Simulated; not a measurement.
LaN:

```xyz
4
Lattice="4.4585 0.0000 0.0000 0.0000 4.4585 0.0000 0.0000 0.0000 3.7561" Properties=species:S:1:pos:R:3 pbc="T T T"
La    0.0000    2.2292    2.7739
La    2.2292    0.0000    0.9822
N     0.0000    0.0000    0.0000
N     2.2292    2.2292    0.0000
```

The cell comes from a database or a generator and needn't be the stable form of this composition.

Base run:

```yaml
Program: an electronic-structure code
Functional: r2SCAN
Potentials_or_basis: built-in PAW
Cutoff: "500 eV (not typed: the program's choice for these potentials)"
k_mesh: 6 × 6 × 7
Occupations: fermi-dirac, width 0.05 eV
Spin: no spin polarisation
```

Its results: band gap on the k mesh 2.01 eV, indirect (least direct gap 2.29 eV); pressure -0.9 GPa; largest force 0.021 eV/Å.

Question: The run is repeated on the same cell with these changes: functional from r2SCAN to PBE; cutoff from 500 eV (not typed: the program's choice for these potentials) to 420 eV (not typed: the program's choice for these potentials). What comes out?

Answer: Band gap on the k mesh 1.69 eV, indirect (least direct gap 1.96 eV); pressure 0.0 GPa; largest force 0.021 eV/Å.

r2SCAN gives the wider gap, since meta-GGAs in the generalised Kohn-Sham scheme recover part of the derivative discontinuity.

Caveats: spin-orbit coupling is left out, which moves the levels of the heavy elements; the magnetic or orbital state may not be the lowest (some runs); the PAW data sets come from PBE, with cores solved anew for the run's functional, which leaves a small shift of forces and pressure (some runs).

Wall time of the runs with 4 atoms in the input: PBE band structure, 10 s; r2SCAN band structure, 32 s. They ran on one thread of Intel Xeon at 2.3 GHz. Launch command: `dft run input.yaml --threads 1 --pin off --max-ram 3584MiB --backend cpu --events-out ev --progress --plain --runs-dir out`. The times give a sense of scale, and aren't a controlled comparison. The hosts were shared, and the program was a development build.
